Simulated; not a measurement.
**SnS: one crystal by all-electron and frozen-core methods**

Aim: solve SnS at one geometry with LAPW, all electrons, frozen-core PAW and datasets made for this crystal, and see where they agree.

The COD cell was measured well above room temperature, so it is larger than a cold one.

Program: an electronic-structure code. Level of theory: DFT PBE, scalar-relativistic. These are calculated values, not measurements.

### Step 1. The system as given

Symmetry: Cmcm, No. 63, orthorhombic system. The conventional cell has a = 4.148 Å, b = 11.480 Å, c = 4.177 Å, α = 90.00°, β = 90.00°, γ = 90.00°. Around Sn (site symmetry m2m) lie 5 S at 2.63 to 2.96 Å. S (site symmetry m2m) has 5 Sn at 2.63 to 2.96 Å as nearest neighbours.

As a file:

```xyz
4
Lattice="2.0740 -5.7400 0.0000 2.0740 5.7400 0.0000 0.0000 0.0000 4.1770" Properties=species:S:1:pos:R:3 pbc="T T T"
Sn    2.0740   -4.3624    1.0442
Sn    2.0740    4.3624    3.1327
S     2.0740   -1.7335    1.0442
S     2.0740    1.7335    3.1327
```

The structure is an experimental refinement, used without relaxation.

Atoms are numbered in the order of the input: Sn1, Sn2, S3, S4.

### Step 2. LAPW, all electrons

Input file input.yaml:

```yaml
crystal:
  lattice:
    - [2.074, -5.74, 0.0]
    - [2.074, 5.74, 0.0]
    - [0.0, 0.0, 4.177]
  atoms:
    - { symbol: Sn, position: [0.88, 0.12, 0.25] }
    - { symbol: Sn, position: [0.12, 0.88, 0.75] }
    - { symbol: S, position: [0.651, 0.349, 0.25] }
    - { symbol: S, position: [0.349, 0.651, 0.75] }
kpoints:
  mp_grid: { grid: [7, 7, 7] }
  band_path:
    path:
      - [0.0, 0.0, 0.0]
      - [-0.5, 0.5, 0.0]
      - [-0.2826387658, 0.7173612342, 0.0]
      - [0.2826387658, 0.2826387658, 0.0]
      - [0.0, 0.0, 0.0]
      - [0.0, 0.0, 0.5]
      - [0.2826387658, 0.2826387658, 0.5]
      - [-0.2826387658, 0.7173612342, 0.5]
      - [-0.5, 0.5, 0.5]
    npoints: 8
scf:
  occupations: { method: fermi_dirac, width: 0.01 }
hamiltonian:
  xc: pbe
  pseudopotentials: { kind: all_electron, lapw: { basis_error: 0.0005 } }
output:
  forces: true
  stress: true
  eigenvalues: true
  populations: true
  dos: { projected: true, de: 0.2, e_range: [-14, 8] }
```

What it wrote:

```text
Sn: projections on atomic orbitals take those of the free atom 1s2 2s2 2p6 3s2 3p6 3d10 4s2 4p6 4d10 5s2 5p2, of charge +0.00 (hamiltonian.pseudopotentials.projection_atoms)
S: projections on atomic orbitals take those of the free atom 1s2 2s2 2p6 3s2 3p4, of charge +0.00 (hamiltonian.pseudopotentials.projection_atoms)
LAPW: plane waves up to 7.973 Å⁻¹, error target 5.0e-4 eV per atom; small_component_spin mean_spin; S in spheres of 1.152 Å, 14 of its electrons in bands, Dirac shells []; Sn in spheres of 1.477 Å, 22 of its electrons in bands, Dirac shells []
Engine: dft
Pseudopotentials: kind: all_electron
Pseudopotential: Sn, LAPW, valence charge 22, Koelling and Harmon's equation, gaussian nucleus
Pseudopotential: S, LAPW, valence charge 14, Koelling and Harmon's equation, gaussian nucleus
Functional definition: PBE
  parameter kappa = 0.804
  parameter beta = 0.06672455060314922
  exchange = pbe_x(kappa = kappa, mu = beta*pi^2/3)
  correlation = pbe_c(beta = beta)
Crystal: 4 atoms, lattice volume = 99.452 Å³
Basis set: ecut = 242.2202239908613 eV, 857 PW (Γ), FFT grids on a1+a2, a2, a3, exchange–correlation at level 2
Bands: 44, of which v1, the nominal top of the filled ones, is band 36 counted from 1 (35 counted from 0)
Symmetry: 8 space group operations
Space group: Cmcm (ITA 63), of the structure as read, at distance tolerance 4.6e-5 Å
k-points: 64 of 343
Non-local potential: Sn, projectors of the file, none
Non-local potential: S, projectors of the file, none
Initial density: superposition of atomic densities (chi_scale 0.1, normalization cell, long waves kept (reshape's long-wave potential 0.05 eV rms))
Initial wavefunctions: plane waves of lowest kinetic energy (no species holds an atomic orbital)
Functional: x = pbe(κ = 0.804, μ = 0.2195149727645171), c = pbe(β = 0.06672455060314922)
iter 1 solved again at ethr=3.50e-3 eV; its pass at ethr=1.00e-1 eV (dr2=2.52e0 eV) is discarded
SCF iter   1: F=—  HF=-357906.698082 eV  |F-HF|=—  |Δ(HF+E_count)|=         —  Δρ=3.38e-2  dr2=2.52e0  ethr=3.50e-3  ⟨swp⟩=2.0  Hψ=18265  notcnv=0
preconditioner: auto → Resta (q_TF=auto, 2.585 Å⁻¹)  ε∞=2.8  [insulator: Δε(μ)=1.014 eV  Ē_g=17.370 eV  σ=0.010 eV  W_gap=1.00  n_scr=26 (ndim 8)  ℏωp=23.5 eV  f_vac=0.000  D(μ)=0.00/eV (n_scr^D=0)  ε∞_Penn≈2.8]
iter 2 solved again at ethr=2.17e-4 eV; its pass at ethr=3.50e-3 eV (dr2=1.56e-1 eV) is discarded
SCF iter   2: F=—  HF=-357905.934129 eV  |F-HF|=—  |Δ(HF+E_count)|=   7.64e-1  Δρ=1.06e-2  dr2=1.56e-1  ethr=2.17e-4  ⟨swp⟩=2.0  Hψ=14826  notcnv=0
SCF iter   3: F=—  HF=-357905.924085 eV  |F-HF|=—  |Δ(HF+E_count)|=         —  Δρ=6.02e-3  dr2=5.33e-2  ethr=2.16e-4  ⟨swp⟩=2.0  Hψ=8514  notcnv=0
the basis was enlarged: its passes take 527.7 KiB over the memory plan, 1 of 1 planned eigensolver slots
SCF iter   4: F=—  HF=-357905.929914 eV  |F-HF|=—  |Δ(HF+E_count)|=   5.83e-3  Δρ=1.07e-3  dr2=1.82e-3  ethr=7.41e-5  ⟨swp⟩=3.0  Hψ=8647  notcnv=0
SCF iter   5: F=—  HF=-357905.929242 eV  |F-HF|=—  |Δ(HF+E_count)|=   6.72e-4  Δρ=3.37e-4  dr2=1.00e-4  ethr=2.53e-6  ⟨swp⟩=2.1  Hψ=8528  notcnv=0
SCF iter   6: F=—  HF=-357905.929353 eV  |F-HF|=—  |Δ(HF+E_count)|=   1.11e-4  Δρ=1.09e-4  dr2=1.40e-5  ethr=1.39e-7  ⟨swp⟩=3.0  Hψ=8515  notcnv=0
SCF iter   7: F=—  HF=-357905.929373 eV  |F-HF|=—  |Δ(HF+E_count)|=   2.06e-5  Δρ=2.29e-5  dr2=7.58e-7  ethr=1.94e-8  ⟨swp⟩=3.0  Hψ=8663  notcnv=0
SCF iter   8: F=—  HF=-357905.929374 eV  |F-HF|=—  |Δ(HF+E_count)|=   9.05e-7  Δρ=9.17e-6  dr2=1.85e-7  ethr=1.05e-9  ⟨swp⟩=3.0  Hψ=8621  notcnv=0
SCF iter   9: F=-357905.929374 eV  HF=-357905.929374 eV  |F-HF|=1.41e-8  |Δ(HF+E_count)|=   5.18e-8  Δρ=3.06e-6  dr2=1.24e-8  ethr=2.57e-10  ⟨swp⟩=3.0  Hψ=8364  notcnv=0
SCF 1 converged in 9 iterations: F = -357905.929374 eV  dr2 = 1.24e-8
NSCF: frozen V_eff on 65 k-points
SCF converged after 9 iterations
Free energy (F): -357905.929374 eV
Harris-Foulkes:  -357905.929374 eV  (|F-HF|=1.41e-8)
Internal energy: -357905.929374 eV  (E = F + TS)
E sigma→0 (E₀):  -357905.929374 eV
Fermi energy:    10.201122 eV
--- Per-component energies (eV) ---
  E_band       = -3982.908485
  E_kinetic    = 375385.764652
  E_xc         = -10389.384803
  E_electrostatic = -722902.309224  (all electrons and nuclei)
  E_smearing   = -0.000000  (= −TS)
  E_closure    = 0.000000  (closes the sum)
  E_atoms      = -357888.385574  (free atoms, spherical and without spin; not in F)
  Σ components = -357905.929374   (vs F -357905.929374, Δ=0.00e0)
  Basis errors (estimates in eV, not in F): energy 2.6e-4 per atom: plane waves 2.4e-4 (1.3e-4 summed), levels above the bands 5.2e-287, relativity 1.4e-8, radial functions 2.1e-5, core shells 7.9e-9; eigenvalues (radial functions only) 5.0e-7; not estimated: angular momenta, meshes, grids; target (lapw.basis_error) 5.0e-4; muffin-tin radii S 1.152 Å, Sn 1.477 Å
--- Forces (eV/Å), atoms counted from 1 ---
  atom   1  Sn     0.00000000     0.42865924     0.00000000
  atom   2  Sn     0.00000000    -0.42865924     0.00000000
  atom   3  S      0.00000000    -0.03697227     0.00000000
  atom   4  S      0.00000000     0.03697227     0.00000000
  max |Σ_I F_I| component: 0.00e0 eV/Å
--- Stress (GPa, compression-positive) ---
       -1.876251       0.000000       0.000000
        0.000000      -0.342787       0.000000
        0.000000       0.000000      -1.872902
  P = ⅓ Tr σ = -1.3640 GPa (-13.640 kbar)
--- Band table (eV; the first three rows and the last of 64) ---
  k-point 0: bands = ["-195.3897", "-195.3897", "-140.1720", "-140.1720", "-140.1667", "-140.1667", "-140.1664", "-140.1664", "-119.4944", "-119.4944", "-75.3026", "-75.3026", "-75.2984", "-75.2981", "-75.2400", "-75.2394", "-11.5409", "-11.5394", "-11.5193", "-11.5171", "-11.5117", "-11.5002", "-11.4782", "-11.4751", "-11.4705", "-11.4335", "-3.6200", "-1.9425", "3.9513", "4.1975", "5.3497", "6.3356", "6.7660", "7.6052", "8.0777", "9.2386", "13.6391", "13.6885", "13.8598", "14.1710", "14.9278", "15.5143", "15.5295", "16.1371"]
  k-point 1: bands = ["-195.3897", "-195.3897", "-140.1720", "-140.1720", "-140.1667", "-140.1667", "-140.1664", "-140.1664", "-119.4944", "-119.4944", "-75.3026", "-75.3026", "-75.2984", "-75.2981", "-75.2400", "-75.2394", "-11.5392", "-11.5359", "-11.5196", "-11.5191", "-11.5144", "-11.4953", "-11.4767", "-11.4759", "-11.4700", "-11.4371", "-3.5116", "-1.9587", "3.5594", "4.1323", "5.2046", "6.6639", "6.9039", "7.7172", "8.3159", "9.1010", "13.0862", "13.1543", "13.8440", "14.1610", "14.4625", "14.6768", "15.6068", "16.8426"]
  k-point 2: bands = ["-195.3897", "-195.3897", "-140.1720", "-140.1720", "-140.1667", "-140.1667", "-140.1664", "-140.1664", "-119.4944", "-119.4944", "-75.3026", "-75.3026", "-75.2984", "-75.2982", "-75.2399", "-75.2395", "-11.5356", "-11.5317", "-11.5233", "-11.5202", "-11.5134", "-11.4844", "-11.4794", "-11.4736", "-11.4691", "-11.4463", "-3.2062", "-2.0601", "2.9784", "3.6811", "5.3409", "6.9968", "7.2865", "7.9765", "8.8356", "8.9102", "12.0618", "12.2061", "12.3621", "13.2698", "14.6729", "15.0665", "16.1204", "17.9180"]
  k-point 63: bands = ["-195.3897", "-195.3897", "-140.1720", "-140.1719", "-140.1667", "-140.1667", "-140.1664", "-140.1664", "-119.4944", "-119.4944", "-75.3026", "-75.3026", "-75.2983", "-75.2983", "-75.2398", "-75.2396", "-11.5342", "-11.5297", "-11.5237", "-11.5205", "-11.5060", "-11.4990", "-11.4767", "-11.4699", "-11.4579", "-11.4522", "-2.6526", "-2.3567", "2.1088", "2.5795", "7.5781", "7.6429", "8.0179", "8.1052", "8.6593", "9.1792", "11.1089", "12.0233", "12.1875", "12.6399", "12.8457", "13.5971", "17.5310", "17.6585"]
--- Löwdin populations: 4 sites ---
  site symbol       q [e]
     0     Sn     49.5512
     1     Sn     49.5512
     2      S     16.3849
     3      S     16.3849
  spilling = 0.000968 (of n_electrons = 132.000000)
```

It took 80 s on 1 thread, shared host.

Read from it: pressure -1.36 GPa; gap 0.65 eV, indirect from C0 to Y; largest force 0.429 eV/Å.

At the corners of the path (eV, zero at the valence-band top):

```
point  band 33  band 34  band 35  band 36  band 37  band 38  band 39
    Γ    -3.01    -2.17    -1.70    -0.54     3.86     3.91     4.08
    Y    -2.21    -1.94    -1.68    -0.61     0.65     3.37     4.02
   C0    -1.79    -1.76    -1.27    -0.01     1.29     1.29     1.99
   Σ0    -1.79    -1.76    -1.27    -0.01     1.29     1.29     1.99
    Γ    -3.01    -2.17    -1.70    -0.54     3.86     3.91     4.08
    Z    -1.79    -1.79    -0.38    -0.38     1.26     1.26     2.03
   A0    -3.05    -3.05    -1.79    -1.79     2.49     2.49     4.73
   E0    -3.05    -3.05    -1.79    -1.79     2.49     2.49     4.73
    T    -1.72    -1.72    -1.04    -1.04     1.89     1.89     2.57
```

States per cell, counted by energy window (eV from the valence-band top, on a grid of 0.20 eV):

```
from  to  total  S 3p  Sn 5p  Sn 5s
 -10  -9   0.00  0.00   0.00   0.00
  -9  -8   0.00  0.00   0.00   0.00
  -8  -7   1.21  0.32   0.07   0.78
  -7  -6   2.08  0.57   0.12   1.26
  -6  -5   0.65  0.17   0.03   0.36
  -5  -4   1.04  0.58   0.37   0.06
  -4  -3   2.38  1.48   0.79   0.06
  -3  -2   3.15  2.19   0.76   0.13
  -2  -1   3.39  2.52   0.49   0.32
  -1   0   2.10  1.31   0.30   0.43
   0   1   0.00  0.00   0.00   0.00
   1   2   1.61  0.23   1.09   0.10
   2   3   2.57  0.51   1.70   0.09
   3   4   2.95  0.66   1.86   0.08
   4   5   2.45  0.55   1.41   0.05
```

[end of part 1 of 2]
